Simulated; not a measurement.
## Sr3BiN (Pm-3m) from LDA to hybrids

All numbers come from an electronic-structure code. No magnetic order and no zero-point or thermal motion.

Structure: a 5-atom cell of Sr3BiN (Pm-3m) from a materials database, at its r2SCAN minimum. The symmetry is Pm-3m (No. 221, cubic); a = 5.224 Å in the conventional setting, 28.52 Å³ an atom. Sr is surrounded by 2 N at 2.61 Å and 4 Bi at 3.69 Å; Bi is surrounded by 12 Sr at 3.69 Å; N is surrounded by 6 Sr at 2.61 Å.

Relaxed lattice by functional, symmetry kept:
```csv
functional,k mesh,a (Å),volume (Å³/atom)
PBE,4×4×4,5.251,28.95
r2SCAN,4×4×4,5.224,28.52
PBEsol,4×4×4,5.173,27.68
LDA,4×4×4,5.109,26.66
```

On this one geometry the levels give:

| level | k mesh | gap (eV) | kind | edges | least direct gap (eV) | rough cost |
| --- | --- | --- | --- | --- | --- | --- |
| LDA | 6×6×6 | 0.25 | direct | Γ | 0.25 | 5 core-seconds |
| PBE | 6×6×6 | 0.27 | direct | Γ | 0.27 | 7 core-seconds |
| PBE+SOC | 6×6×6 | 0.03 | direct | Γ | 0.03 | 28 core-seconds |
| r2SCAN | 6×6×6 | 0.60 | direct | Γ | 0.60 | 9 core-seconds |
| HSE06 | 4×4×4 | 0.95 | direct | Γ | 0.95 | 120 core-seconds |
| PBE0 | 4×4×4 | 1.56 | direct | Γ | 1.56 | 120 core-seconds |
| Hartree-Fock | 4×4×4 | 6.03 | direct | Γ | 6.03 | 2.5 core-minutes |

PBE, PBE+SOC: smearing of 0.02 eV; the others have fixed occupations.
Wave cutoffs: 420 eV, 500 eV (r2SCAN). Gaps under 0.1 eV (PBE+SOC) can't be told from a closed one: the bands may be in normal order or already inverted, which a gap's size doesn't show.
Costs come from shared machines and give only the order; PBE's includes the band path. The runs had 4 threads of Intel(R) Xeon(R) Platinum 8488C (Sapphire Rapids), with other jobs on the host.

With HSE06 the gap is 0.95 eV and direct, at Γ. Spin-orbit coupling changes the PBE gap by -0.239 eV, to 0.03 eV. With so small a gap spin-orbit coupling can invert the bands, which the size of the gap doesn't show: the edges may have crossed and parted again.

r2SCAN covers 48 % of the step from PBE to HSE06, while HSE06 needs about 12 times r2SCAN's rough cost (on a coarser mesh). For gaps to 0.1 eV, spin-orbit coupling (up to 0.239 eV on PBE's least or direct gap) has to be included. Among these functionals the gap stays direct.

Only the levels marked +SOC include spin-orbit coupling.
